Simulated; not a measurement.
Crystal: Nb2AsC.

```xyz
8
Lattice="3.3572 0.0000 0.0000 -1.6786 2.9075 0.0000 0.0000 0.0000 11.9320" Properties=species:S:1:pos:R:3 pbc="T T T"
Nb    0.0000    1.9383    1.1296
Nb    1.6786    0.9692    7.0955
Nb    1.6786    0.9692   10.8024
Nb    0.0000    1.9383    4.8364
As    0.0000    1.9383    8.9490
As    1.6786    0.9692    2.9830
C     0.0000    0.0000    0.0000
C     0.0000    0.0000    5.9660
```

The cell comes from a database or a generator and needn't be the stable form of this composition.

Base run:

```yaml
Program: an electronic-structure code
Functional: LDA
Potentials_or_basis: all-electron LAPW, scalar-relativistic
Cutoff: 264 eV (chosen from the basis error)
Basis_error_allowed: 0.002 eV/atom
k_mesh: 9 × 9 × 3
Occupations: fermi-dirac, width 0.05 eV
Spin: no spin polarisation
```

Its results: pressure -11.5 GPa; largest force 0.428 eV/Å.

Q: The run is repeated on the same cell with these changes: functional from LDA to PBEsol. What comes out?

A: Pressure -7.9 GPa; largest force 0.357 eV/Å.

PBEsol binds less tightly than LDA, so the same cell stands under more pressure.

Wall-clock times with 8 atoms in the input: PBEsol band structure, 48 s; LDA band structure, 49 s. They ran on 4 threads of Arm Neoverse V2. Each time covers all that its run computed. The hosts were shared, so the times are rough. The program was a development build.
